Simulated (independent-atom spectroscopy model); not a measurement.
## Microprobe k-ratios of CeCdNi₄

Material: CeCdNi₄, density 9.163 g/cm³ (from a cell in the Crystallography Open Database). Simulated microprobe data: single-scattering Monte Carlo (8000 tracks, Dirac elastic cross sections, Joy-Luo stopping), k-ratios against notional pure-element standards, absorption on the way out, no fluorescence or Coster-Kronig feeding. H to Be give no line.

Input settings:

```yaml
task: "epma"
elements: ["Ce", "Cd", "Ni"]
counts: [1, 1, 4]
density: 9.163   # g/cm^3
beam_energy: 25.0   # keV
take_off_angle: 52.5   # deg
```

Beam 25 keV at normal incidence, take-off angle 52.5°.

| line | mass share (%) | k-ratio | k / mass fraction | escaping fraction | mean depth (nm) |
| --- | --- | --- | --- | --- | --- |
| Ce Lα | 28.8 | 0.254 | 0.88 | 0.85 | 400 |
| Cd Lα | 23.1 | 0.203 | 0.88 | 0.74 | 420 |
| Ni Kα | 48.2 | 0.488 | 1.01 | 0.91 | 370 |

Run: 1.1 s of CPU time on 1 thread of Intel(R) Xeon(R) Processor @ 2.60GHz (shared host), peak memory 0.87 GiB. The time includes the standards where they had not yet been cached.
